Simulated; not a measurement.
**NbRu: equation of state with PBE**

Crystal: NbRu.

```
Ru Nb
1.0
     3.18400    0.00000    0.00000
     0.00000    3.18400    0.00000
     0.00000    0.00000    3.18400
Ru Nb
1 1
Cartesian
  1.5920 1.5920 1.5920
  0.0000 0.0000 0.0000
```

```json
{"Program": "unnamed code", "Task": "equation of state", "Functional": "PBE", "Potentials or basis": "built-in PAW", "Cutoff": "420 eV", "Density cutoff": "1680 eV", "k mesh": "8 × 8 × 8", "Occupations": "fermi-dirac, width 0.05 eV", "Spin": "no spin polarisation"}
```

The equilibrium volume is 15.99 Å³/atom. The bulk modulus is 231 GPa and the pressure derivative of the bulk modulus is 4.3.

Energy against volume, from the lowest point:
```tsv
volume (Å³/atom)	energy (meV/atom)
15.171	32.53
15.494	10.96
15.817	0.49
16.139	0.00
16.462	8.49
16.785	25.04
17.108	48.83
```

All runs of the series together: 9.4 s on 1 thread of Intel(R) Xeon(R) Platinum 8375C CPU @ 2.90GHz (Ice Lake), with other jobs on the host.
